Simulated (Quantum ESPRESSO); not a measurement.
# Cu3Pt (Pm-3m) in Quantum ESPRESSO: equation of state

Aim: energy against volume of Cu3Pt in PBEsol, for its equilibrium volume and stiffness.

Everything below comes from runs of Quantum ESPRESSO 7.5. Logs are shortened: lines on timing, memory, paths and dates and some standing lists are left out, and cuts for length are marked.

## 1. The structure

The structure is cubic, space group Pm-3m (No. 221). The conventional cell has a = 3.710 Å, b = 3.710 Å, c = 3.710 Å, α = 90.00°, β = 90.00°, γ = 90.00°. Around Pt (site symmetry m-3m) lie 12 Cu at 2.62 Å. Cu (site symmetry 4/mmm) is surrounded by 4 Pt at 2.62 Å and 8 Cu at 2.62 Å.

## 2. Single point, PBEsol, 12.00 Å³/atom

Input file pw.in:

```
&CONTROL
  calculation = 'scf'
  prefix = 'pwscf'
  outdir = './tmp'
  pseudo_dir = './pseudo'
  tprnfor = .true.
  tstress = .true.
  disk_io = 'nowf'
/
&SYSTEM
  ibrav = 0
  nat = 4
  ntyp = 2
  ecutwfc = 56
  ecutrho = 448
  nbnd = 48
  occupations = 'smearing'
  smearing = 'fd'
  degauss = 0.00367493
/
&ELECTRONS
  conv_thr = 8d-10
  electron_maxstep = 120
  mixing_beta = 0.5
/
ATOMIC_SPECIES
Pt   195.0840 pt_pbesol_v1.4.uspp.F.UPF
Cu    63.5460 cu_pbesol_v1.2.uspp.F.UPF
CELL_PARAMETERS angstrom
   3.6342644633    0.0000000000    0.0000000000
   0.0000000000    3.6342644633    0.0000000000
   0.0000000000    0.0000000000    3.6342644633
ATOMIC_POSITIONS crystal
Pt     0.0000000000    0.0000000000    0.0000000000
Cu     0.5000000000    0.5000000000    0.0000000000
Cu     0.5000000000    0.0000000000    0.5000000000
Cu     0.0000000000    0.5000000000    0.5000000000
K_POINTS automatic
7 7 7 0 0 0
```

Potentials or basis: GBRV 1.5 PBEsol.

Started as:

```console
> OMP_NUM_THREADS=1 mpirun -n 2 pw.x -nk 2 -in pw.in > pw.out
```

pw.out:

```text
This program is part of the open-source Quantum ESPRESSO suite
     for quantum simulation of materials; please cite
[... 6 lines left out ...]
     using ibrav=0 with symmetry is DISCOURAGED, use correct ibrav instead

     K-points division:     npool     =       2
     Subspace diagonalization in iterative solution of the eigenvalue problem:
     a serial algorithm will be used

     G-vector sticks info
     --------------------
     sticks:   dense  smooth     PW     G-vecs:    dense   smooth      PW
     Sum        1685     845    241                51867    18325    2945

     Using Slab Decomposition

     bravais-lattice index     =            0
     lattice parameter (alat)  =       6.8678  a.u.
     unit-cell volume          =     323.9263 (a.u.)^3
     number of atoms/cell      =            4
     number of atomic types    =            2
     number of electrons       =        73.00
     number of Kohn-Sham states=           48
     kinetic-energy cutoff     =      56.0000  Ry
     charge density cutoff     =     448.0000  Ry
     scf convergence threshold =      8.0E-10
     mixing beta               =       0.5000
     number of iterations used =            8  plain     mixing
     Exchange-correlation= SLA  PW   PSX  PSC
                           (   1   4  10   8   0   0   0)

     celldm(1)=   6.867765  celldm(2)=   0.000000  celldm(3)=   0.000000
     celldm(4)=   0.000000  celldm(5)=   0.000000  celldm(6)=   0.000000

     crystal axes: (cart. coord. in units of alat)
               a(1) = (   1.000000   0.000000   0.000000 )
               a(2) = (   0.000000   1.000000   0.000000 )
               a(3) = (   0.000000   0.000000   1.000000 )

     reciprocal axes: (cart. coord. in units 2 pi/alat)
               b(1) = (  1.000000  0.000000  0.000000 )
               b(2) = (  0.000000  1.000000  0.000000 )
               b(3) = (  0.000000  0.000000  1.000000 )

     PseudoPot. # 1 for Pt read from file:
     pt_pbesol_v1.4.uspp.F.UPF
     Pseudo is Ultrasoft + core correction, Zval = 16.0
     Generated by new atomic code, or converted to UPF format
     Using radial grid of  985 points,  6 beta functions with:
                l(1) =   0
                l(2) =   0
                l(3) =   1
                l(4) =   1
                l(5) =   2
                l(6) =   2
     Q(r) pseudized with  8 coefficients,  rinner =    1.300   1.300   1.300
                                                       1.300   1.300

     PseudoPot. # 2 for Cu read from file:
     cu_pbesol_v1.2.uspp.F.UPF
     Pseudo is Ultrasoft + core correction, Zval = 19.0
     Generated by new atomic code, or converted to UPF format
     Using radial grid of  867 points,  6 beta functions with:
                l(1) =   0
                l(2) =   0
                l(3) =   1
                l(4) =   1
                l(5) =   2
                l(6) =   2
     Q(r) pseudized with  8 coefficients,  rinner =    1.150   1.150   1.150
                                                       1.150   1.150

     atomic species   valence    mass     pseudopotential
     Pt               16.00   195.08400     Pt( 1.00)
     Cu               19.00    63.54600     Cu( 1.00)

     48 Sym. Ops., with inversion, found

   Cartesian axes

     site n.     atom                  positions (alat units)
         1        Pt     tau(   1) = (   0.0000000   0.0000000   0.0000000  )
         2        Cu     tau(   2) = (   0.5000000   0.5000000   0.0000000  )
         3        Cu     tau(   3) = (   0.5000000   0.0000000   0.5000000  )
         4        Cu     tau(   4) = (   0.0000000   0.5000000   0.5000000  )

     number of k points=    20  Fermi-Dirac smearing, width (Ry)=  0.0037
                       cart. coord. in units 2pi/alat
        k(    1) = (   0.0000000   0.0000000   0.0000000), wk =   0.0058309
        k(    2) = (   0.0000000   0.0000000   0.1428571), wk =   0.0349854
        k(    3) = (   0.0000000   0.0000000   0.2857143), wk =   0.0349854
        k(    4) = (   0.0000000   0.0000000   0.4285714), wk =   0.0349854
        k(    5) = (   0.0000000   0.1428571   0.1428571), wk =   0.0699708
        k(    6) = (   0.0000000   0.1428571   0.2857143), wk =   0.1399417
[... 12 lines left out ...]
        k(   19) = (   0.2857143   0.4285714   0.4285714), wk =   0.1399417
        k(   20) = (   0.4285714   0.4285714   0.4285714), wk =   0.0466472

     Dense  grid:    51867 G-vectors     FFT dimensions: (  48,  48,  48)

     Smooth grid:    18325 G-vectors     FFT dimensions: (  36,  36,  36)

     Check: negative core charge=   -0.000001

     Initial potential from superposition of free atoms

     starting charge      69.5000, renormalised to      73.0000

     negative rho (up, down):  1.902E-01 0.000E+00
     Starting wfcs are   51 randomized atomic wfcs

     Self-consistent Calculation

     iteration #  1     ecut=    56.00 Ry     beta= 0.50
     Davidson diagonalization with overlap
     ethr =  1.00E-02,  avg # of iterations =  4.0

     negative rho (up, down):  1.715E-01 0.000E+00

     total energy              =   -1416.52535220 Ry
     estimated scf accuracy    <      10.80181378 Ry

     iteration #  2     ecut=    56.00 Ry     beta= 0.50
     Davidson diagonalization with overlap
     ethr =  1.00E-02,  avg # of iterations =  3.0

     negative rho (up, down):  1.741E-01 0.000E+00

     total energy              =   -1419.86062209 Ry
     estimated scf accuracy    <       8.45050999 Ry

     iteration #  3     ecut=    56.00 Ry     beta= 0.50
     Davidson diagonalization with overlap
     ethr =  1.00E-02,  avg # of iterations =  2.0

     negative rho (up, down):  1.751E-01 0.000E+00

     total energy              =   -1421.06181600 Ry
     estimated scf accuracy    <       0.30245200 Ry

     iteration #  4     ecut=    56.00 Ry     beta= 0.50
     Davidson diagonalization with overlap
     ethr =  4.14E-04,  avg # of iterations =  2.0
[... 73 lines left out ...]
     negative rho (up, down):  1.731E-01 0.000E+00

     total energy              =   -1421.12933627 Ry
     estimated scf accuracy    <          8.1E-09 Ry

     iteration # 13     ecut=    56.00 Ry     beta= 0.50
     Davidson diagonalization with overlap
     ethr =  1.11E-11,  avg # of iterations =  4.0

     negative rho (up, down):  1.731E-01 0.000E+00

     total energy              =   -1421.12933628 Ry
     estimated scf accuracy    <          6.8E-09 Ry

     iteration # 14     ecut=    56.00 Ry     beta= 0.50
     Davidson diagonalization with overlap
     ethr =  9.33E-12,  avg # of iterations =  2.0

     negative rho (up, down):  1.731E-01 0.000E+00

     End of self-consistent calculation

          k = 0.0000 0.0000 0.0000 (  2301 PWs)   bands (ev):

   -93.2413 -93.2281 -93.2281 -50.8176 -50.8176 -50.8176 -50.7749 -50.7749
   -50.7749 -50.7475 -50.7475 -50.7475 -33.6391 -33.6391 -33.6391   8.9022
    12.7926  12.7926  13.7517  13.7517  13.7517  14.0044  15.8480  15.8480
    15.8480  16.8388  16.8388  17.3298  17.4966  17.4966  17.4966  18.0619
    18.0619  18.6764  18.6764  18.6764  20.4577  20.4577  20.4577  26.2869
    28.1592  28.1592  30.5607  30.5607  30.5607  33.2623  33.2623  33.2623

          k = 0.0000 0.0000 0.1429 (  2297 PWs)   bands (ev):

   -93.2408 -93.2287 -93.2281 -50.8156 -50.8156 -50.8142 -50.7754 -50.7754
   -50.7750 -50.7510 -50.7489 -50.7489 -33.6413 -33.6392 -33.6392   9.1703
    12.9138  12.9202  13.8307  13.8476  13.8476  14.0769  15.7557  15.9179
    15.9179  16.7605  16.8640  17.1833  17.1833  17.2561  17.4968  17.8680
    17.9660  18.1081  18.1081  18.6660  19.3886  21.3972  21.3972  26.7687
    27.8410  29.2216  30.4518  30.4518  30.5084  32.0756  32.8488  32.8488

          k = 0.0000 0.0000 0.2857 (  2300 PWs)   bands (ev):

   -93.2392 -93.2302 -93.2281 -50.8106 -50.8106 -50.8047 -50.7771 -50.7771
   -50.7752 -50.7609 -50.7522 -50.7522 -33.6461 -33.6393 -33.6393   9.9373
    13.0422  13.2453  14.0444  14.1308  14.1308  14.3138  15.5113  16.1239
    16.1239  16.3788  16.3788  16.5499  16.9108  17.0419  17.1376  17.4789
    17.4789  17.4972  17.7639  17.9261  18.6440  23.0746  23.0746  27.0938
    27.2218  29.1452  29.1452  29.9312  30.4259  32.4220  33.5531  33.5531

          k = 0.0000 0.0000 0.4286 (  2288 PWs)   bands (ev):

   -93.2373 -93.2321 -93.2281 -50.8055 -50.8055 -50.7910 -50.7795 -50.7795
   -50.7754 -50.7748 -50.7549 -50.7549 -33.6500 -33.6394 -33.6394  11.0295
    12.5343  13.5631  14.2906  14.5452  14.5452  14.7149  15.2396  15.5982
    15.5982  16.3051  16.3417  16.4507  16.4507  16.7183  16.9678  16.9678
    17.0216  17.2599  17.4976  17.6171  18.6276  24.9390  24.9390  26.8009
    27.2023  27.2023  27.3485  28.7266  30.3765  35.4603  35.4603  35.4839
[... 120 lines left out ...]
   -93.2346 -93.2321 -93.2308 -50.8252 -50.8032 -50.8023 -50.7969 -50.7720
   -50.7615 -50.7568 -50.7529 -50.7522 -33.6479 -33.6450 -33.6440  12.3683
    13.0732  13.3879  14.0078  14.7532  15.2166  15.3799  15.5565  15.7438
    15.8204  15.9326  15.9949  16.0226  16.1718  16.2719  16.2755  17.3078
    17.4900  17.5415  17.8370  17.9339  18.7415  20.9957  21.4109  23.9700
    24.7687  27.1487  28.7744  33.5203  34.2364  34.5527  36.4466  37.0575

          k = 0.2857 0.4286 0.4286 (  2308 PWs)   bands (ev):

   -93.2335 -93.2323 -93.2317 -50.8296 -50.8086 -50.8031 -50.8026 -50.7631
   -50.7586 -50.7544 -50.7527 -50.7509 -33.6474 -33.6472 -33.6441  12.6958
    13.0475  13.1208  13.6855  15.1045  15.5325  15.5864  15.8430  15.9066
    15.9754  16.0163  16.0776  16.0944  16.1399  16.2014  16.2610  17.2453
    17.5084  17.7475  17.9328  17.9972  18.9192  19.6864  20.3131  24.1978
    25.1942  25.7803  26.9387  34.6967  35.4517  36.4333  36.8019  37.9769

          k = 0.4286 0.4286 0.4286 (  2305 PWs)   bands (ev):

   -93.2329 -93.2323 -93.2323 -50.8363 -50.8088 -50.8087 -50.8087 -50.7540
   -50.7540 -50.7518 -50.7509 -50.7509 -33.6469 -33.6466 -33.6466  12.7115
    12.8328  12.8328  13.5588  15.4656  15.4656  15.7304  15.8607  15.8607
    15.8753  15.8753  15.9500  16.7644  16.8477  16.8477  17.2847  17.3539
    17.6903  17.6903  17.9580  17.9580  18.9416  19.1030  19.1030  23.2822
    24.6948  24.6948  25.4135  37.1475  37.1475  37.7211  37.8977  38.4860

     the Fermi energy is    18.7414 ev

!    total energy              =   -1421.12933628 Ry
     estimated scf accuracy    <          1.4E-10 Ry
     smearing contrib. (-TS)   =      -0.00139458 Ry
     internal energy E=F+TS    =   -1421.12794170 Ry

     The total energy is F=E-TS. E is the sum of the following terms:
     one-electron contribution =    -820.46284190 Ry
     hartree contribution      =     463.01275400 Ry
     xc contribution           =    -172.06279684 Ry
     ewald contribution        =    -891.61505695 Ry

     convergence has been achieved in  14 iterations

     negative rho (up, down):  1.731E-01 0.000E+00

     Forces acting on atoms (cartesian axes, Ry/au):

     atom    1 type  1   force =     0.00000000    0.00000000    0.00000000
     atom    2 type  2   force =     0.00000000    0.00000000    0.00000000
     atom    3 type  2   force =     0.00000000    0.00000000    0.00000000
     atom    4 type  2   force =     0.00000000    0.00000000    0.00000000

     Total force =     0.000000     Total SCF correction =     0.000000

     Computing stress (Cartesian axis) and pressure

     negative rho (up, down):  1.731E-01 0.000E+00
          total   stress  (Ry/bohr**3)                   (kbar)     P=       59.41
   0.00040386   0.00000000   0.00000000           59.41        0.00        0.00
   0.00000000   0.00040386   0.00000000            0.00       59.41        0.00
   0.00000000   0.00000000   0.00040386            0.00        0.00       59.41

=------------------------------------------------------------------------------=
   JOB DONE.
=------------------------------------------------------------------------------=
```

Run time: 37 s. Hardware: 2 MPI ranks of Arm Neoverse V1, shared host; peak memory 0.32 GiB.

Results:

- Free energy: -19335.4496 eV
- Pressure: 5.9 GPa
- Band gap on the k mesh: none (metal or under the smearing width)

## 3. Single point, PBEsol, 12.26 Å³/atom

Edit pw.in of step 2 so:

```diff
@@ -29,5 +29,5 @@
 CELL_PARAMETERS angstrom
-   3.6342644633    0.0000000000    0.0000000000
-   0.0000000000    3.6342644633    0.0000000000
-   0.0000000000    0.0000000000    3.6342644633
+   3.6598587183    0.0000000000    0.0000000000
+   0.0000000000    3.6598587183    0.0000000000
+   0.0000000000    0.0000000000    3.6598587183
 ATOMIC_POSITIONS crystal
```

Potentials or basis: GBRV 1.5 PBEsol.

Started as:

```console
> OMP_NUM_THREADS=1 mpirun -n 2 pw.x -nk 2 -in pw.in > pw.out
```

Wall time 37 s (2 MPI ranks of Arm Neoverse V1, shared host); peak memory 0.32 GiB.

The run converged. Its results:

```
Free energy            : -19335.4753 eV
Pressure               : 1.3 GPa
Band gap on the k mesh : none (metal or under the smearing width)
```

## 4. Single point, PBEsol, 12.51 Å³/atom

Edit pw.in of step 3 so:

```diff
@@ -29,5 +29,5 @@
 CELL_PARAMETERS angstrom
-   3.6598587183    0.0000000000    0.0000000000
-   0.0000000000    3.6598587183    0.0000000000
-   0.0000000000    0.0000000000    3.6598587183
+   3.6850999209    0.0000000000    0.0000000000
+   0.0000000000    3.6850999209    0.0000000000
+   0.0000000000    0.0000000000    3.6850999209
 ATOMIC_POSITIONS crystal
```

Started as:

```console
> OMP_NUM_THREADS=1 mpirun -n 2 pw.x -nk 2 -in pw.in > pw.out
```

It took 38 s on 2 MPI ranks of Arm Neoverse V1, shared host; peak memory 0.34 GiB.

It converged, with:

```
Free energy            : -19335.4734 eV
Pressure               : -2.7 GPa
Band gap on the k mesh : none (metal or under the smearing width)
```

## 5. Single point, PBEsol, 12.77 Å³/atom

Edit pw.in of step 4 so:

```diff
@@ -29,5 +29,5 @@
 CELL_PARAMETERS angstrom
-   3.6850999209    0.0000000000    0.0000000000
-   0.0000000000    3.6850999209    0.0000000000
-   0.0000000000    0.0000000000    3.6850999209
+   3.7100000000    0.0000000000    0.0000000000
+   0.0000000000    3.7100000000    0.0000000000
+   0.0000000000    0.0000000000    3.7100000000
 ATOMIC_POSITIONS crystal
```

Started as:

```console
> OMP_NUM_THREADS=1 mpirun -n 2 pw.x -nk 2 -in pw.in > pw.out
```

It took 38 s on 2 MPI ranks of Arm Neoverse V1, shared host; peak memory 0.34 GiB.

Results (log left out):

- Free energy: -19335.4474 eV
- Pressure: -6.2 GPa
- Band gap on the k mesh: none (metal or under the smearing width)

## 6. Single point, PBEsol, 13.02 Å³/atom

Edit pw.in of step 5 so:

```diff
@@ -29,5 +29,5 @@
 CELL_PARAMETERS angstrom
-   3.7100000000    0.0000000000    0.0000000000
-   0.0000000000    3.7100000000    0.0000000000
-   0.0000000000    0.0000000000    3.7100000000
+   3.7345702525    0.0000000000    0.0000000000
+   0.0000000000    3.7345702525    0.0000000000
+   0.0000000000    0.0000000000    3.7345702525
 ATOMIC_POSITIONS crystal
```

Potentials or basis: GBRV 1.5 PBEsol.

Started as:

```console
> OMP_NUM_THREADS=1 mpirun -n 2 pw.x -nk 2 -in pw.in > pw.out
```

It took 38 s on 2 MPI ranks of Arm Neoverse V1, shared host; peak memory 0.34 GiB.

Results (log left out):

```
Free energy            : -19335.4000 eV
Pressure               : -9.4 GPa
Band gap on the k mesh : none (metal or under the smearing width)
```

## 7. Single point, PBEsol, 13.28 Å³/atom

Edit pw.in of step 6 so:

```diff
@@ -29,5 +29,5 @@
 CELL_PARAMETERS angstrom
-   3.7345702525    0.0000000000    0.0000000000
-   0.0000000000    3.7345702525    0.0000000000
-   0.0000000000    0.0000000000    3.7345702525
+   3.7588213882    0.0000000000    0.0000000000
+   0.0000000000    3.7588213882    0.0000000000
+   0.0000000000    0.0000000000    3.7588213882
 ATOMIC_POSITIONS crystal
```

Started as:

```console
> OMP_NUM_THREADS=1 mpirun -n 2 pw.x -nk 2 -in pw.in > pw.out
```

Run time: 42 s. Hardware: 2 MPI ranks of Arm Neoverse V1, shared host; peak memory 0.36 GiB.

Results (log left out):

```
Free energy            : -19335.3338 eV
Pressure               : -12.2 GPa
Band gap on the k mesh : none (metal or under the smearing width)
```

## 8. Single point, PBEsol, 13.53 Å³/atom

Edit pw.in of step 7 so:

```diff
@@ -29,5 +29,5 @@
 CELL_PARAMETERS angstrom
-   3.7588213882    0.0000000000    0.0000000000
-   0.0000000000    3.7588213882    0.0000000000
-   0.0000000000    0.0000000000    3.7588213882
+   3.7827635712    0.0000000000    0.0000000000
+   0.0000000000    3.7827635712    0.0000000000
+   0.0000000000    0.0000000000    3.7827635712
 ATOMIC_POSITIONS crystal
```

Started as:

```console
> OMP_NUM_THREADS=1 mpirun -n 2 pw.x -nk 2 -in pw.in > pw.out
```

Wall time 40 s (2 MPI ranks of Arm Neoverse V1, shared host); peak memory 0.36 GiB.

The run converged. Its results:

```
Free energy            : -19335.2510 eV
Pressure               : -14.6 GPa
Band gap on the k mesh : none (metal or under the smearing width)
```

## 9. Equation of state, PBEsol

Potentials or basis: GBRV 1.5 PBEsol.

This step only gathers the single runs of the series.

Results:

| Property | Result |
| --- | --- |
| Equilibrium volume | 12.36 Å³/atom |
| Bulk modulus | 198 GPa |
| Pressure derivative of the bulk modulus | 5.1 |

Energy against volume, from the lowest point:
```tsv
volume (Å³/atom)	energy (meV/atom)
12.000	6.41
12.256	0.00
12.511	0.46
12.766	6.97
13.022	18.82
13.277	35.37
13.532	56.07
```
